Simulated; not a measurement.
MnO: the effect of functional

Crystal: MnO.

```xyz
2
Lattice="3.0296 -1.7507 0.0000 3.0296 1.7507 0.0000 -2.0236 0.0000 2.8654" Properties=species:S:1:pos:R:3 pbc="T T T"
Mn    2.0177    0.0000    1.4346
O     4.0386    0.0000    0.7145
```

The cell comes from a database or a generator and needn't be the stable form of this composition.

The cell isn't the ideal one: volume scaled by 1.06.

Alike in all runs:

```yaml
Program: an electronic-structure code
Task: single point
Potentials_or_basis: all-electron LAPW, scalar-relativistic
Basis_error_allowed: 0.001 eV/atom
k_mesh: 9 × 9 × 9
Occupations: fermi-dirac, width 0.05 eV
Spin: collinear spin, ferromagnetic start
Starting_moments: "[4.0, 0.0] μB"
```

```tsv
functional	cutoff	pressure (GPa)
LDA	350 eV (chosen from the basis error)	-16.8
PBEsol	350 eV (chosen from the basis error)	-12.9
r2SCAN	351 eV (chosen from the basis error)	?
```

Task: What does the run with functional r2SCAN give?

Result: Pressure -11.5 GPa.

Caveats: a cell with one magnetic atom can't hold antiferromagnetic order, which such compounds often take.

Wall-clock times with 2 atoms in the input: LDA single point, 2.4 min; PBEsol single point, 2.4 min; r2SCAN single point, 2.9 min. They ran on 2 threads of Arm Neoverse N1. This isn't a like-for-like benchmark. The hosts were shared, so the times are rough. The program was a development build.
